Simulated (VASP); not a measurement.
The system is CSO.

```
CELL_PARAMETERS angstrom
2.60072 -3.62786 0.00000
2.60072 3.62786 0.00000
-0.93099 0.00000 4.14162
ATOMIC_POSITIONS crystal
S 0.31168 0.31168 0.99850
O 0.78374 0.78374 0.43643
C 0.58039 0.58039 0.24835
```

The cell comes from a database or a generator and needn't be the stable form of this composition.

Base run:

- Program: VASP 6.6.1
- Functional: HSE03
- Potentials or basis: VASP PAW PBE potentials, release 64 (S, O, C)
- Cutoff: 520 eV
- k mesh: 4 × 4 × 4
- Occupations: gaussian, width 0.02 eV
- Spin: no spin polarisation

Its results: band gap on the k mesh 5.97 eV, indirect (least direct gap 6.07 eV); pressure -1.7 GPa; largest force 1.544 eV/Å.

Problem. The run is repeated on the same cell with these changes: functional from HSE03 to HSE06. What comes out?

Solution. Band gap on the k mesh 6.26 eV, indirect (least direct gap 6.36 eV); pressure -1.8 GPa; largest force 1.596 eV/Å.

Caveats: the standard files for N, O and F lose accuracy on very short bonds; the PAW data sets were made with another functional, which shifts forces and pressure a little.

A k mesh can miss the band edges.

Wall time of the runs with 3 atoms in the input: HSE03 band structure, 5.5 min; HSE06 band structure, 5.6 min. They ran on 4 MPI ranks of Intel Xeon 6975P-C (Granite Rapids). Launch command: `mpirun -np 4 vasp_std > vasp.out`. The times give a sense of scale, and aren't a controlled comparison. The hosts were shared with other jobs.
